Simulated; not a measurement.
Input, command and steps of a relaxation.

```yaml
crystal:
  lattice:
    - [5.8534362781, 0.0, 0.0]
    - [0.0, 6.299698055, 0.0]
    - [0.0, 0.0, 3.0092388755]
  atoms:
    - { symbol: Ge, position: [0.1698794174, 0.6277422407, 0.0] }
    - { symbol: Ge, position: [0.8301205826, 0.3722577593, 0.0] }
    - { symbol: Ge, position: [0.3301205826, 0.1277422407, 0.5] }
    - { symbol: Ge, position: [0.6698794174, 0.8722577593, 0.5] }
    - { symbol: Pt, position: [0.0, 0.0, 0.0] }
    - { symbol: Pt, position: [0.5, 0.5, 0.5] }
basis:
  ecutwfc: 420
kpoints:
  mp_grid: { grid: [6, 6, 12] }
hamiltonian:
  xc: pbesol
scf:
  occupations: { method: gaussian, width: 0.1 }
output:
  forces: true
  stress: true
  eigenvalues: true
relax:
  adjacent_minimum: "off"
  f_tol: 0.01
  max_steps: 30
  cell: { stress_tol: 0.1, fix: [volume] }
```

```bash
dft run input.yaml --threads 1 --pin off --max-ram 2560MiB --backend cpu --events-out ev --progress --plain --runs-dir out
```

Method: DFT PBEsol, scalar-relativistic, plane waves, PAW.

The volume is held at 1.06 times that of the relaxed cell.

Of 4 frames 3 are shown, positions in Å and forces in eV/Å; the SCF threshold varies from step to step. Steps run on the plane waves of an earlier cell, with a Pulay correction in the pressure. The basis is chosen afresh for the last frame, the zero of the energies, and at times for earlier ones too; energy and pressure step there, also at an unchanged geometry.

```xyz
6
Lattice="5.8534 0.0000 0.0000 0.0000 6.2997 0.0000 0.0000 0.0000 3.0092" Properties=species:S:1:pos:R:3:forces:R:3 pbc="T T T" step=1 free_energy_over_end_meV_per_atom=1.47 pressure_GPa=-6.63
Ge    0.9944    3.9546    0.0000    0.0873    0.0167    0.0000
Ge    4.8591    2.3451    0.0000   -0.0873   -0.0167    0.0000
Ge    1.9323    0.8047    1.5046   -0.0873    0.0167    0.0000
Ge    3.9211    5.4950    1.5046    0.0873   -0.0167    0.0000
Pt    0.0000    0.0000    0.0000    0.0000    0.0000    0.0000
Pt    2.9267    3.1498    1.5046    0.0000    0.0000    0.0000
6
Lattice="5.8204 0.0000 0.0000 0.0000 6.2839 0.0000 0.0000 0.0000 3.0339" Properties=species:S:1:pos:R:3:forces:R:3 pbc="T T T" step=2 free_energy_over_end_meV_per_atom=0.37 pressure_GPa=-6.17
Ge    0.9992    3.9460    0.0000    0.0333   -0.0030    0.0000
Ge    4.8212    2.3379    0.0000   -0.0333    0.0030    0.0000
Ge    1.9110    0.8040    1.5170   -0.0333   -0.0030    0.0000
Ge    3.9093    5.4799    1.5170    0.0333    0.0030    0.0000
Pt    0.0000    0.0000    0.0000    0.0000    0.0000    0.0000
Pt    2.9102    3.1420    1.5170    0.0000    0.0000    0.0000
6
Lattice="5.7940 0.0000 0.0000 0.0000 6.2594 0.0000 0.0000 0.0000 3.0597" Properties=species:S:1:pos:R:3:forces:R:3 pbc="T T T" step=4 free_energy_over_end_meV_per_atom=0.00 pressure_GPa=-5.73
Ge    1.0043    3.9272    0.0000    0.0030    0.0027    0.0000
Ge    4.7897    2.3322    0.0000   -0.0030   -0.0027    0.0000
Ge    1.8927    0.7975    1.5298   -0.0030    0.0027    0.0000
Ge    3.9013    5.4619    1.5298    0.0030   -0.0027    0.0000
Pt    0.0000    0.0000    0.0000    0.0000    0.0000    0.0000
Pt    2.8970    3.1297    1.5298    0.0000    0.0000    0.0000
```

Time: 2.8 min on 1 thread of Arm Neoverse V2, on a shared host, peak memory 0.72 GiB.

Spin–orbit coupling is left out, which can shift energies with elements as heavy as these.